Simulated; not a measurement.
Runs of the program on CsFeF3. The structure is cubic, space group Pm-3m (No. 221). The conventional cell has a = 4.312 Å, b = 4.312 Å, c = 4.312 Å, α = 90.00°, β = 90.00°, γ = 90.00°. Around Cs (site symmetry m-3m) lie 12 F at 3.05 Å. Around Fe (site symmetry m-3m) lie 6 F at 2.16 Å. Around F (site symmetry 4/mmm) lie 2 Fe at 2.16 Å. The cell comes from a database or a generator and needn't be the stable form of this composition.

```csv
spin,fixed moment (μB),pressure (GPa),moment (μB)
"collinear, ferromagnetic start",1.5,-4.5,1.50
"collinear, ferromagnetic start",2.2,(b),2.20
"collinear, ferromagnetic start",6.0,9.8,6.00
"collinear, program default start",0.0,(c),0.00
"collinear, ferromagnetic start",0.8,-4.1,0.80
"collinear, ferromagnetic start",3.8,-0.5,3.80
"collinear, ferromagnetic start",4.5,(a),4.50
"collinear, ferromagnetic start",3.0,-2.2,3.00
```

Alike in all rows: task single point; level PBE; potentials or basis built-in PAW; cell as given; k mesh 5 × 5 × 5; cutoff (eV) 420; smearing fermi-dirac 0.05 eV.

Problem. Fill in the values left out.

Solution. (a) 2.3; (b) -3.6; (c) -5.2.

Caveats: the total moment is fixed, so each spin has its own Fermi level; the thresholds are loose for stress; a cell with one magnetic atom can't hold antiferromagnetic order, which such compounds often take (some runs).

Timing: 8 timed runs behind this (PBE single point; inputs of 5 atoms) took 1.4 to 3.6 s of wall time each (median 2.8 s), on 2 threads of Arm Neoverse V1. Launch command: `dft run input.yaml --threads 2 --pin off --max-ram 5632MiB --backend cpu --events-out ev --progress --plain --runs-dir out`. The hosts were shared, so the times are rough. The program was a development build.
